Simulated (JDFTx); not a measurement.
The system is CdO.

```
CELL_PARAMETERS angstrom
3.64389 0.00000 0.00000
-1.82195 3.15571 0.00000
0.00000 0.00000 5.72849
ATOMIC_POSITIONS crystal
Cd 0.33333 0.66667 0.99866
Cd 0.66667 0.33333 0.49866
O 0.33333 0.66667 0.38624
O 0.66667 0.33333 0.88624
```

Measurements of this composition are mostly on another form, of space group No. 225.

Below is the output of JDFTx 1.7.0 (patched build) for this cell. Logs are shortened: lines on timing, memory, paths and dates and some standing lists are left out, and cuts for length are marked.

```text
*************** JDFTx 1.7.0 (patched build) ***************

Input parsed successfully to the following command list (including defaults):
[... the input with its defaults ...]

---------- Setting up symmetries ----------

Found 24 point-group symmetries of the bravais lattice
Found 12 space-group symmetries with basis
Applied RMS atom displacement 3.97561e-10 bohrs to make symmetries exact.

---------- Initializing the Grid ----------
R =
[      6.88596     -3.44298            0  ]
[            0      5.96342            0  ]
[            0            0      10.8253  ]
unit cell volume = 444.528
G =
[   0.912463   0.526811         -0  ]
[          0    1.05362          0  ]
[          0         -0   0.580418  ]
Minimum fftbox size, Smin = [  64  64  100  ]
Chosen fftbox size, S = [  64  64  100  ]

---------- Initializing tighter grid for wavefunction operations ----------
R =
[      6.88596     -3.44298            0  ]
[            0      5.96342            0  ]
[            0            0      10.8253  ]
unit cell volume = 444.528
G =
[   0.912463   0.526811         -0  ]
[          0    1.05362          0  ]
[          0         -0   0.580418  ]
Minimum fftbox size, Smin = [  48  48  72  ]
Chosen fftbox size, S = [  48  48  72  ]

---------- Exchange Correlation functional ----------
Initalized PBEsol GGA exchange.
Initalized PBEsol GGA correlation.

---------- Setting up pseudopotentials ----------
Width of ionic core gaussian charges (only for fluid interactions / plotting) set to 0

Reading pseudopotential file 'pseudo/Cd.upf':
  'Cd' pseudopotential, 'PBESOL' functional
  Generated using ONCVPSP code by D. R. Hamann
  20 valence electrons, 4 orbitals, 6 projectors, 1001 radial grid points, with lMax = 2
    4S    l: 0   occupation:  2.0   eigenvalue: -3.888393
    4P    l: 1   occupation:  6.0   eigenvalue: -2.458287
    4D    l: 2   occupation: 10.0   eigenvalue: -0.431057
    5S    l: 0   occupation:  2.0   eigenvalue: -0.209481
[... 60 lines left out ...]
	FillingsUpdate:  mu: +0.320322639  nElectrons: 52.000000
SCF: Cycle:  6   F: -367.866968724472656   dF: -1.387e-06   |Residual|: 3.796e-04   |deigs|: 1.493e-04
	FillingsUpdate:  mu: +0.320353155  nElectrons: 52.000000
SCF: Cycle:  7   F: -367.866969111032859   dF: -3.866e-07   |Residual|: 1.926e-04   |deigs|: 7.152e-05
	FillingsUpdate:  mu: +0.320354648  nElectrons: 52.000000
SCF: Cycle:  8   F: -367.866969275989732   dF: -1.650e-07   |Residual|: 7.190e-05   |deigs|: 4.416e-05
	FillingsUpdate:  mu: +0.320348924  nElectrons: 52.000000
SCF: Cycle:  9   F: -367.866969335803390   dF: -5.981e-08   |Residual|: 3.142e-05   |deigs|: 1.333e-05
	FillingsUpdate:  mu: +0.320345089  nElectrons: 52.000000
SCF: Cycle: 10   F: -367.866969362796226   dF: -2.699e-08   |Residual|: 1.129e-05   |deigs|: 9.971e-06
	FillingsUpdate:  mu: +0.320346831  nElectrons: 52.000000
SCF: Cycle: 11   F: -367.866969373101824   dF: -1.031e-08   |Residual|: 3.757e-06   |deigs|: 5.979e-06
	FillingsUpdate:  mu: +0.320346487  nElectrons: 52.000000
SCF: Cycle: 12   F: -367.866969377604335   dF: -4.503e-09   |Residual|: 3.190e-06   |deigs|: 5.386e-06
	FillingsUpdate:  mu: +0.320346452  nElectrons: 52.000000
SCF: Cycle: 13   F: -367.866969379571231   dF: -1.967e-09   |Residual|: 7.885e-07   |deigs|: 5.184e-06
	FillingsUpdate:  mu: +0.320346420  nElectrons: 52.000000
SCF: Cycle: 14   F: -367.866969380463786   dF: -8.926e-10   |Residual|: 1.414e-06   |deigs|: 5.434e-06
	FillingsUpdate:  mu: +0.320346431  nElectrons: 52.000000
SCF: Cycle: 15   F: -367.866969380911030   dF: -4.472e-10   |Residual|: 9.964e-07   |deigs|: 6.129e-06
SCF: Converged (|Delta E|<1.000000e-09 for 2 iters).

Setting wave functions to eigenvectors of Hamiltonian
Converging empty states (this may take a while): |deigs|: 8.903e-05

# Stress tensor in Cartesian coordinates [Eh/a0^3]:
[  7.86861e-05            0            0  ]
[            0  7.86861e-05            0  ]
[            0            0   7.5696e-05  ]

# Ionic positions in lattice coordinates:
ion Cd   0.333333333333333   0.666666666666667   0.998661520000000 1
ion Cd   0.666666666666667   0.333333333333333   0.498661520000000 1
ion O   0.333333333333333   0.666666666666667   0.386238480000000 1
ion O   0.666666666666667   0.333333333333333   0.886238480000000 1

# Forces in Cartesian coordinates:
force Cd  -0.000000000000000  -0.000000000000000   0.000046294239551 1
force Cd   0.000000000000000   0.000000000000000   0.000046294239551 1
force O   0.000000000000000   0.000000000000000  -0.000062299421361 1
force O  -0.000000000000000  -0.000000000000000  -0.000062299421361 1

# Energy components:
   Eewald =     -227.6526121212729947
       EH =      117.6995829090137704
     Eloc =     -364.9783404906414148
      Enl =        2.9701424990327765
      Exc =      -56.3294198817842542
 Exc_core =       15.5037657787815739
       KE =      144.9199571746157176
-------------------------------------
     Etot =     -367.8669241322548373
       TS =        0.0000452486561813
-------------------------------------
        F =     -367.8669693809110299

IonicMinimize: Iter:   0  F: -367.866969380911030  |grad|_K:  3.135e-05
IonicMinimize: Converged (|grad|_K<1.000000e-04).

#--- Lowdin population analysis ---
# oxidation-state Cd +1.369 +1.369
# oxidation-state O -1.171 -1.171

Dumping 'run.eigStats' ...
	eMin: -3.358849 at state 0 ( [ +0.000000 +0.000000 +0.000000 ] spin 0 )
	HOMO: +0.317603 at state 0 ( [ +0.000000 +0.000000 +0.000000 ] spin 0 )
	mu  : +0.320347
	LUMO: +0.344073 at state 1 ( [ +0.000000 +0.000000 +0.200000 ] spin 0 )
	eMax: +0.803968 at state 15 ( [ +0.125000 +0.125000 +0.000000 ] spin 0 )
	HOMO-LUMO gap: +0.026470
	Optical gap  : +0.028666 at state 1 ( [ +0.000000 +0.000000 +0.200000 ] spin 0 )
Done!
[note: the HOMO, LUMO and gaps printed at the end count levels as full or empty at half filling, so they show a gap where a level is partly filled]
```

Question: What input gives this log?

Answer: Single point with PBEsol, no spin polarisation. The files as run (others can give the same):

CdO.in
```
lattice \
    6.8859628442    -3.4429814222     0.0000000000 \
    0.0000000000     5.9634187527     0.0000000000 \
    0.0000000000     0.0000000000    10.8252849744
coords-type Lattice
ion Cd     0.3333333333     0.6666666667     0.9986615200 1
ion Cd     0.6666666667     0.3333333333     0.4986615200 1
ion O      0.3333333333     0.6666666667     0.3862384800 1
ion O      0.6666666667     0.3333333333     0.8862384800 1

ion-species pseudo/Cd.upf
ion-species pseudo/O.upf
elec-cutoff 51 408
elec-ex-corr gga-PBEsol
kpoint-folding 8 8 5
elec-smearing Fermi 0.0018374661
elec-n-bands 34
electronic-SCF nIterations 100 energyDiffThreshold 1e-09
electronic-minimize nIterations 30 energyDiffThreshold 1e-7
converge-empty-states yes
forces-output-coords Cartesian

dump-name run.$VAR
dump End Ecomponents EigStats BandEigs Kpoints Forces Stress
```

Potentials or basis: PseudoDojo-SR-PBEsol-0.4.1-standard with smoothed tails.
The run is started by
```console
$ jdftx -c 1 -i CdO.in -o CdO.out
```

The PBEsol single point behind this (4 atoms in its input) took 6 min (wall time) on one thread of Arm Neoverse V2. The host was shared, so the time is rough.
